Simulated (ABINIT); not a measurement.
CrB2, 3 atoms in the cell. It takes space group P6/mmm (No. 191, hexagonal). The conventional cell has a = 2.970 Å, b = 2.970 Å, c = 3.070 Å, α = 90.00°, β = 90.00°, γ = 120.00°. Cr (site symmetry 6/mmm) has 12 B at 2.30 Å as nearest neighbours. B (site symmetry -6m2) is surrounded by 3 B at 1.71 Å. 

```yaml
Program: ABINIT 10.8.3 (patched build)
Task: single point
Functional: PBE
Potentials_or_basis: JTH PAW PBE v2.0
Cutoff: 626 eV
k_mesh: 8 × 8 × 7
Occupations: fermi-dirac, width 0.05 eV
Spin: no spin polarisation
Fine-grid_cutoff: 1224.51 eV
```

Potentials or basis: JTH PAW PBE v2.0.

Command:

```sh
$ abinit run.abi > log 2>&1
```

Hardware: 1 thread of Intel(R) Xeon(R) Platinum 8488C (Sapphire Rapids), on a shared host.

Task: Estimate the wall time of this run.

Result: Wall time 27 s on 1 thread of Intel(R) Xeon(R) Platinum 8488C (Sapphire Rapids), with other jobs on the host, peak memory 0.11 GiB. Counts: scf iterations 23, mpi ranks 1, k points 40, bands 14, plane waves 846.
